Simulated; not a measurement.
## FeO2: the effect of Hubbard term

FeO2:

```
CELL_PARAMETERS angstrom
1.49585 0.86363 4.92114
-1.49585 0.86363 4.92114
0.00000 -1.72726 4.92114
ATOMIC_POSITIONS crystal
Fe 0.50000 0.50000 0.50000
O 0.23208 0.23208 0.23208
O 0.76792 0.76792 0.76792
```

The cell comes from a database or a generator and needn't be the stable form of this composition.

Alike in all runs:

* Program: an electronic-structure code
* Task: projected density of states
* Functional: PBEsol
* Potentials or basis: built-in PAW
* Cutoff: 420 eV (not typed: the program's choice for these potentials)
* k mesh: 10 × 10 × 10
* Occupations: fermi-dirac, width 0.05 eV
* Spin: collinear spin, ferromagnetic start
* Starting moments: [3.0, 0.0, 0.0] μB
* Hubbard projectors: ortho-atomic (the default)
* Double counting: fll (the default)

```csv
Hubbard term,pressure (GPa),largest force (eV/Å)
none,-24.6,1.64
Fe d U = 3 eV,?,?
Fe d U = 4 eV,-5.9,0.42
Fe d U = 6 eV,-2.7,0.18
Fe d U = 8 eV,0.3,0.03
```

Problem. What does the run with Hubbard term Fe d U = 3 eV give?

Solution. Pressure -7.4 GPa; largest force 0.54 eV/Å.

Worked out: A parabola through the other rows of the pressure, of slope 3.77 GPa per eV there, gives -10.0 GPa, against the run's -7.4. A parabola through the other rows of the largest force, of slope -0.248 eV/Å per eV there, gives 0.67 eV/Å, against the run's 0.54.

Caveats: a cell with one magnetic atom can't hold antiferromagnetic order, which such compounds often take; the PAW data sets come from PBE, with cores solved anew for the run's functional, which leaves a small shift of forces and pressure; the magnetic or orbital state may not be the lowest (some runs); semilocal functionals often make such compounds metallic where correlation or magnetic order opens a gap, which also shifts bond lengths (some runs); forces of over 1 eV/Å show positions far from the minimum, so gaps and moduli don't describe the material at rest (some runs).

Time and hardware: 5 timed runs behind this (inputs of 3 atoms) took 16 s to 2.6 min of wall time each (median 20 s), on 2 threads of Arm Neoverse V2. Launch command: `dft run input.yaml --threads 2 --pin off --max-ram 5632MiB --backend cpu --events-out ev --progress --plain --runs-dir out`. The hosts were shared, and the program was a development build.
